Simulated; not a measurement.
**Varying the input for BaSi₂**

The reference input for the program (plane-wave DFT with PAW):

```yaml
crystal:
  lattice:
    - [4.0469979176, 0.0, 0.0]
    - [-2.0234989588, 3.5048030057, 0.0]
    - [0.0, 0.0, 5.33]
  atoms:
    - { symbol: Ba, position: [0.0, 0.0, 0.0] }
    - { symbol: Si, position: [0.3333333333, 0.6666666667, 0.432] }
    - { symbol: Si, position: [0.6666666667, 0.3333333333, 0.568] }
basis:
  ecutwfc: 420
kpoints:
  mp_grid: { grid: [6, 6, 4] }
hamiltonian:
  xc: pbe
scf:
  occupations: { method: gaussian, width: 0.1 }
output:
  forces: true
  stress: true
  eigenvalues: true
```

Command:

```bash
dft run input.yaml --threads 1 --pin off --max-ram 1331MiB --backend cpu --events-out ev --progress --plain --runs-dir out
```

The run converges in 6 SCF iterations on 24 irreducible k-points: pressure 0.85 GPa, largest force 0.217 eV/Å, no gap.

These settings were drawn at random to show what each does; none of the numbers is a converged property of the crystal. Each trial's input is given as a difference from the reference's; energies are extrapolated to zero smearing where there is one, and pressure is positive in compression.

Question: Trial 1:

```diff
 scf:
+  convergence: { dr2_threshold: "1e-8 eV" }
```

How does this run end?

Answer: The run converges in 7 SCF iterations on 24 irreducible k-points: the reference's energy to 0.01 meV per atom, pressure 0.85 GPa, largest force 0.217 eV/Å, no gap. It warns that the SCF threshold is loose for the stress.

Question: Trial 2:

```diff
 hamiltonian:
+  dispersion: d4
 scf:
+  eigensolver: { kind: davidson }
+  max_iter: 51
```

What happens?

Answer: The run converges in 6 SCF iterations on 24 irreducible k-points: pressure -0.95 GPa, largest force 0.209 eV/Å, no gap.

Question: Trial 3:

```diff
 crystal:
   atoms:
-    - { symbol: Ba, position: [0.0, 0.0, 0.0] }
+    - { symbol: Ba, position: [0.0, 0.0, 0.0], spin: -5.0 }
 kpoints:
-  mp_grid: { grid: [6, 6, 4] }
+  mp_grid: { kspacing: 1.0 }
 scf:
-  occupations: { method: gaussian, width: 0.1 }
+  occupations: { method: fermi_dirac, width: "1000 K" }
+  lower_state_search: "off"
 output:
+  populations: true
+magnetization:
+  spin_polarized: true
```

How does this run end?

Answer: The run converges in 15 SCF iterations on 4 irreducible k-points: energy 263 meV per atom above the reference, pressure -0.19 GPa, largest force 1.319 eV/Å, no gap, cell moment 0.00 μB. It warns that the starting moments were lost.

Question: Trial 4:

```diff
 scf:
-  occupations: { method: gaussian, width: 0.1 }
+  occupations: { method: cold, width: 0.0084 }
+  n_extra_bands: 1
+  algorithm: density_mixing
+  max_iter: 51
```

What happens?

Answer: The run converges in 6 SCF iterations on 24 irreducible k-points: energy 0.69 meV per atom above the reference, pressure 0.85 GPa, largest force 0.281 eV/Å, no gap.

Question: Trial 5 (volume scaled):

```diff
 crystal:
   lattice:
-    - [4.0469979176, 0.0, 0.0]
-    - [-2.0234989588, 3.5048030057, 0.0]
-    - [0.0, 0.0, 5.33]
+    - [3.7109443383, 0.0, 0.0]
+    - [-1.8554721692, 3.213772069, 0.0]
+    - [0.0, 0.0, 4.8874088216]
 kpoints:
-  mp_grid: { grid: [6, 6, 4] }
+  mp_grid: { grid: [4, 5, 1], shift: [0.5, 0.5, 0.5] }
 hamiltonian:
+  dispersion: none
```

What happens?

Answer: The run converges in 6 SCF iterations on 10 irreducible k-points: pressure 34.67 GPa, largest force 0.258 eV/Å, gap on the sampled k-points 0.64 eV (the reference is a metal, so it comes from the sampling or the changed settings). It warns that the mesh lowers the symmetry.

Question: Trial 6:

```diff
 kpoints:
-  mp_grid: { grid: [6, 6, 4] }
+  mp_grid: { grid: [3, 3, 2], shift: [0.86, 0.44, 0.38] }
 hamiltonian:
+  dispersion: d3bj
 scf:
+  mixing: { preconditioner: none }
+  initial_density: { chi_scale: 0, normalization: atom }
+  max_iter: 83
```

What happens?

Answer: The run converges in 7 SCF iterations on 18 irreducible k-points: pressure -1.24 GPa, largest force 0.235 eV/Å, no gap. It warns that the mesh lowers the symmetry.

Wall times with 3 atoms in the input: PBE+D3(BJ) single point, 4.3 s; PBE single point (5 runs), 3 to 5.1 s each; PBE+D4 single point, 5.8 s. They ran on one thread (processor not recorded). The times give a sense of scale, and aren't a controlled comparison. The program was a development build.
